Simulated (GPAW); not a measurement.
Crystal: CaF2 (Fluorite).

```
Ca F
1.0
     0.00000    2.73100    2.73100
     2.73100    0.00000    2.73100
     2.73100    2.73100    0.00000
Ca F
1 2
Direct
  0.00000 0.00000 0.00000
  0.75000 0.75000 0.75000
  0.25000 0.25000 0.25000
```

- Program: GPAW 26.7.0
- Task: single point
- Functional: PBE
- Potentials or basis: GPAW PAW data sets (gpaw-data 1.2.1)
- Cutoff: 800 eV
- Basis: pw
- k mesh: 8 × 8 × 8
- Occupations: fermi-dirac, width 0.05 eV
- Spin: no spin polarisation

On this cell: pressure 1.1 GPa; largest force zero by symmetry; band gap on the k mesh 7.28 eV, indirect (least direct gap 7.54 eV).

The same run follows on a disturbed copy (atoms moved at random, drawn with an rms of 0.05 Å):

```
Ca F
1.0
     0.00000    2.73100    2.73100
     2.73100    0.00000    2.73100
     2.73100    2.73100    0.00000
Ca F
1 2
Cartesian
  -0.0491 0.0212 0.0300
  4.1303 4.0994 4.0892
  1.3152 1.3500 1.3442
```

Q: What does the disturbed cell give?

A: The energy moves by +8.1 meV/atom; pressure 1.4 GPa; largest force 0.410 eV/Å; band gap on the k mesh 7.26 eV, indirect (least direct gap 7.51 eV).

Forces on the atoms (eV/Å):
```
Ca   0.173 -0.157 -0.218
F   -0.404  0.027  0.066
F    0.231  0.130  0.151
```

Stress tensor (GPa, compression positive):
```
1.49 0.05 0.05
0.05 1.33 0.98
0.05 0.98 1.30
```

A k mesh can miss the band edges.

Timing: of two timed runs behind this (PBE single point; inputs of 3 atoms), the shorter needed 25 s of wall time and the longer 3.8 min, on one thread of Arm Neoverse V2. The hosts were shared with other jobs, which can slow a run.
